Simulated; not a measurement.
Input, command and steps of a relaxation.

```yaml
crystal:
  lattice:
    - [1.8787168202, 1.0846776619, 2.6795828754]
    - [-1.8787168202, 1.0846776619, 2.6795828754]
    - [0.0, -2.1693553237, 2.6795828754]
  atoms:
    - { symbol: Pb, position: [0.0, 0.0, 0.0] }
basis:
  ecutwfc: 420
kpoints:
  mp_grid: { grid: [12, 12, 12] }
hamiltonian:
  xc: pbe
scf:
  occupations: { method: gaussian, width: 0.1 }
output:
  forces: true
  stress: true
  eigenvalues: true
  write_density: true
  write_potential: true
  elf: true
  volumetric_format: npy
relax:
  adjacent_minimum: "off"
  f_tol: 0.025
  max_steps: 70
  cell: { stress_tol: 0.12 }
```

```bash
dft run input.yaml --threads 2 --pin off --max-ram 5120MiB --backend cpu --events-out ev --progress --plain --runs-dir out
```

Level of theory: DFT PBE, scalar-relativistic, plane waves, PAW.

Of 5 frames 5 are shown, positions in Å and forces in eV/Å; the SCF threshold varies from step to step. Steps run on the plane waves of an earlier cell, with a Pulay correction in the pressure. The basis is chosen afresh for the last frame, the zero of the energies, and can be on the way; energy and pressure step there, also at an unchanged geometry.

```xyz
1
Lattice="1.8787 1.0847 2.6796 -1.8787 1.0847 2.6796 0.0000 -2.1694 2.6796" Properties=species:S:1:pos:R:3:forces:R:3 pbc="T T T" step=1 free_energy_over_end_meV_per_atom=24.38 pressure_GPa=-0.30
Pb    0.0000    0.0000    0.0000    0.0000    0.0000    0.0000
1
Lattice="1.8495 1.0678 2.7447 -1.8495 1.0678 2.7447 0.0000 -2.1357 2.7447" Properties=species:S:1:pos:R:3:forces:R:3 pbc="T T T" step=2 free_energy_over_end_meV_per_atom=8.98 pressure_GPa=-0.23
Pb    0.0000    0.0000    0.0000    0.0000    0.0000    0.0000
1
Lattice="1.8022 1.0405 2.8293 -1.8022 1.0405 2.8293 0.0000 -2.0810 2.8293" Properties=species:S:1:pos:R:3:forces:R:3 pbc="T T T" step=3 free_energy_over_end_meV_per_atom=0.56 pressure_GPa=0.51
Pb    0.0000    0.0000    0.0000    0.0000    0.0000    0.0000
1
Lattice="1.8081 1.0439 2.8466 -1.8081 1.0439 2.8466 0.0000 -2.0878 2.8466" Properties=species:S:1:pos:R:3:forces:R:3 pbc="T T T" step=4 free_energy_over_end_meV_per_atom=-0.05 pressure_GPa=-0.01
Pb    0.0000    0.0000    0.0000    0.0000    0.0000    0.0000
1
Lattice="1.8081 1.0439 2.8466 -1.8081 1.0439 2.8466 0.0000 -2.0878 2.8466" Properties=species:S:1:pos:R:3:forces:R:3 pbc="T T T" step=5 free_energy_over_end_meV_per_atom=0.00 pressure_GPa=-0.01
Pb    0.0000    0.0000    0.0000    0.0000    0.0000    0.0000
```

Time: 9.2 s on 2 threads of Arm Neoverse V2, with other jobs on the host, peak memory 0.36 GiB.

Spin–orbit coupling is left out, which can shift energies with elements as heavy as these.